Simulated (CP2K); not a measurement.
GaP:

```
Ga P
1.0
     3.84172    0.00000    0.00000
    -1.92086    3.32703    0.00000
     0.00000    0.00000    6.33293
Ga P
2 2
Cartesian
  0.0000 2.2180 0.0003
  1.9209 1.1090 3.1668
  0.0000 2.2180 2.3682
  1.9209 1.1090 5.5346
```

Measurements of this composition are mostly on another form, of space group No. 216.

Base run:

```yaml
Program: CP2K 2026.2
Functional: TB-mBJ
Potentials_or_basis: POTENTIAL_UZH Ga GTH-PBE-q13, P GTH-PBE-q5; TZVP-MOLOPT-PBE-GTH basis
Density_cutoff: 9184 eV
k_mesh: 8 × 8 × 4
Occupations: fermi-dirac, width 0.05 eV
Spin: no spin polarisation
```

Its results: band gap on the k mesh 1.50 eV, direct.

Problem. The run is repeated on the same cell with these changes: functional from TB-mBJ to PBEsol; density cutoff from 9184 eV to 6123 eV; cutoff of the grids from 675 Ry to 450 Ry. What comes out?

Solution. Band gap on the k mesh 1.24 eV, direct.

Caveats: the basis of atomic orbitals isn't converged, which shifts pressures, moduli and gaps; this is a model potential without an energy functional, so only levels have meaning (some runs).

Wall time of the runs with 4 atoms in the input: PBEsol band structure, 63 s; TB-mBJ band structure, 3.2 min. They ran on 2 threads of Arm Neoverse N1. Launch command: `OMP_NUM_THREADS=2 cp2k.psmp -i gap_bands.inp -o gap_bands.out`. Each time covers all that its run computed. The hosts were shared with other jobs, which can slow a run.
